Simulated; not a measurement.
Runs of the program on ZrO2. It takes space group Fm-3m (No. 225, cubic). The conventional cell has a = 5.090 Å, b = 5.090 Å, c = 5.090 Å, α = 90.00°, β = 90.00°, γ = 90.00°. Zr (site symmetry m-3m) is surrounded by 8 O at 2.20 Å. O (site symmetry -43m) has 4 Zr at 2.20 Å as nearest neighbours. Measurements of this composition are mostly on another form, of space group No. 14.

```tsv
task	level	k mesh	cutoff (eV)	smearing	points for each segment of the path	gap on the mesh (eV)	V0 of scaled cells (Å³/atom)	B0 (GPa)
equation of state	PBEsol	9 × 9 × 9	420	fermi-dirac 0.05 eV	-	-	10.82	256
band structure	r2SCAN	9 × 9 × 9	500	fermi-dirac 0.05 eV	14	(b)	-	-
equation of state	r2SCAN	9 × 9 × 9	500	fermi-dirac 0.05 eV	-	-	10.99	257
phonons	PBE	8 × 8 × 8	420	fixed	-	3.36	-	-
equation of state	LDA	9 × 9 × 9	420	fermi-dirac 0.05 eV	-	-	10.58	(a)
Born charges and dielectric tensor	PBE	8 × 8 × 8	420	fixed	-	3.36	-	-
```

Alike in all rows: potentials or basis built-in PAW; no spin polarisation; cell as given.

Task: Fill in the values left out.

Result: (a) 274; (b) 3.94.

Caveats: the k mesh misses the band edges, so the gap on the mesh is wider than the one along the path (some runs); the PAW data sets come from PBE, with cores solved anew for the run's functional, which leaves a small shift of forces and pressure (some runs); the PAW data sets were made with another functional, which shifts forces and pressure a little (some runs).

A k mesh can miss the band edges, and the runs leave out spin-orbit coupling on Zr.

Time and hardware: 6 timed runs behind this took 5.7 to 15 s of wall time each (median 7.8 s), on 1 to 2 threads of AMD EPYC 7R43 (Zen 3) or Intel Xeon at 2.3 GHz. For example: r2SCAN band structure (3 atoms), 5.7 s on 2 threads; LDA equation of state (3 atoms), 7.5 s on 2 threads; PBE phonon run, 14 s on 2 threads; r2SCAN equation of state (3 atoms), 15 s on one thread. Each time covers all that its run computed. The hosts were shared, so the times are rough. The program was a development build.
